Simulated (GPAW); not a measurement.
A run of GPAW 26.7.0 is set up as follows.

Contents of run.py:

```python
from ase.dft.bandgap import bandgap
from ase.io import read, write
from ase.units import GPa
from gpaw import GPAW, PW

atoms = read('MnN.xyz')
atoms.set_initial_magnetic_moments([4.0, 0.0])

calc = GPAW(mode=PW(800),
            xc='PBE',
            kpts={'size': (8, 8, 8), 'gamma': True},
            occupations={'name': 'fermi-dirac', 'width': 0.05},
            setups={'Mn': ':d,8.0'},
            nbands=20,
            convergence={'density': 1e-05, 'energy': 1e-05},
            maxiter=150,
            txt='gpaw.txt')
atoms.calc = calc
energy = atoms.get_potential_energy()
forces = atoms.get_forces()
stress = atoms.get_stress()
calc.write('gs.gpw')
write('result.traj', atoms)
print(f'Energy: {energy:.6f} eV')
print('Forces (eV/A):')
print(forces.round(4))
print('Stress (GPa):', (stress / GPa).round(3))
print('Moments:', calc.get_magnetic_moments().round(3))
print('Fermi level:', round(calc.get_fermi_level(), 4), 'eV')
print(f'Gap: {bandgap(calc)[0]:.4f} eV, direct: {bandgap(calc, direct=True)[0]:.4f} eV')
```

The input MnN.xyz:

```xyz
2
Lattice="0.0000000000 2.1154690100 2.1154690100 2.1154690100 0.0000000000 2.1154690100 2.1154690100 2.1154690100 0.0000000000" Properties=species:S:1:pos:R:3 pbc="T T T"
Mn     0.0000000000      0.0000000000      0.0000000000
N      3.1732035150      3.1732035150      3.1732035150
```

Potentials or basis: GPAW PAW data sets (gpaw-data 1.2.1), pw.

The run is started by

```console
$ OMP_NUM_THREADS=1 python run.py
```

Problem. What does it give for the net moment?

Solution. 4.00 μB per cell.

Problem. What does it give for the site moments?

Solution. Mn +4.13; N -0.16 μB.

Problem. What does it give for the band gap on the k mesh?

Solution. None (metal or under the smearing width).

Caveat: the pressure on the cell as given is tens of GPa; a cell with one magnetic atom can't hold antiferromagnetic order, which such compounds often take. The state reached can hang on the start; a lower one may exist.

The PBE+U single point behind this (2 atoms in its input) took 18 s on one thread of Arm Neoverse V2. The host was shared with other jobs.
